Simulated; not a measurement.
**WN: frozen-core PAW against all-electron methods**

```
CELL_PARAMETERS angstrom
2.89000 0.00000 0.00000
-1.44500 2.50281 0.00000
0.00000 0.00000 2.83000
ATOMIC_POSITIONS crystal
W 0.33333 0.66667 0.50000
N 0.00000 0.00000 0.00000
```

Atoms are numbered in the order listed.

Conventional cell: a = 2.890 Å, b = 2.890 Å, c = 2.830 Å, α = 90.00°, β = 90.00°, γ = 120.00°. W (atom 1) is surrounded by 6 N at 2.19 Å. N (atom 2) is surrounded by 6 W at 2.19 Å.

The geometry is COD entry 1539264, unchecked; take it as a test cell.

Spin polarisation is left out, and whether a magnetic state lies lower isn't shown here.

Levels of theory: DFT, PBE, PAW with the program's default frozen-core files, fully relativistic files with spin-orbit coupling; DFT, PBE, all-electron LAPW, Dirac equation with spin-orbit coupling.

For PAW: a Γ-centred 16×16×14 k mesh, Fermi–Dirac smearing of 0.03 eV, cutoff 420 eV, no spin polarisation. LAPW targets a basis error of 1 meV/atom. The runs share mesh, smearing and spin set-up. Plane-wave (PAW) pressures include the program's estimate of the Pulay term.

Stress and pressure are positive in compression.

Levels count from the Fermi level.

```
                      quantity     PAW    LAPW
                pressure (GPa)    5.04    5.22
               stress xx (GPa)    0.28    0.45
               stress zz (GPa)   14.56   14.77
highest filled level at Γ (eV)  -4.459  -4.455
  lowest empty level at Γ (eV)   0.883   0.887
highest filled level at H (eV)  -2.393  -2.392
  lowest empty level at H (eV)   1.819   1.827
highest filled level at A (eV)  -1.971  -1.976
  lowest empty level at A (eV)   0.410   0.412
```

PAW's pressure differs from the LAPW value by -0.19 GPa.

Cost: of two timed runs behind this (inputs of 2 atoms), the shorter took 27 s of wall time and the longer 6.1 min, on one thread (processor not recorded). Launch command: `dft run input.yaml --threads 1 --pin off --max-ram 2048MiB --backend cpu --events-out ev --progress --plain --runs-dir out`. The program was a development build.
